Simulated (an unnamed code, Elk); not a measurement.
## Do Elk and the unnamed code agree on Ca (I4/mmm)?

```
Ca
1.0
    -2.20520    2.20520    2.19611
     2.20520   -2.20520    2.19611
     2.20520    2.20520   -2.19611
Ca
1
Direct
  0.50000 0.50000 0.00000
```

Cell and positions are as listed in the database, not relaxed. Both programs use PBEsol, scalar-relativistic bands, a 10×10×10 mesh for the density and a 16×16×16 mesh for the levels. Elk 11.2.3 with local patches: APW+lo, RKmax 7.5, extra and conduction local orbitals on the fine mesh. The unnamed code: LAPW with a basis error target of 1 meV/atom.

Problem. How do the interband spectra along x compare, as means of ε₂ over windows of 3 eV (independent particles; Gaussian lines of σ = 0.15 eV in the unnamed code, Lorentzian lines of half width 0.19 eV in Elk)?

Solution. 

```tsv
window (eV)	Elk	unnamed code	unnamed code/Elk
3 to 6	2.55	2.62	1.03
6 to 9	0.46	0.37	0.80
9 to 12	0.09	0.06	–
12 to 15	0.04	0.02	–
15 to 18	0.02	0.01	–
18 to 21	0.03	0.01	–
21 to 24	0.38	0.34	0.90
```

Lorentzian tails move some weight between windows, most of all next to a gap or a strong peak.

Keep in mind: large density of states at the Fermi level, a magnetic or distorted state may lie lower; these sums move with the mesh, by several per cent and more for small sheets; Fermi surface not resolved by the mesh.

Wall times: PBEsol band structure in the unnamed code, 75 s, on one thread of Arm Neoverse V1. The hosts were shared, and the unnamed code was a development build.
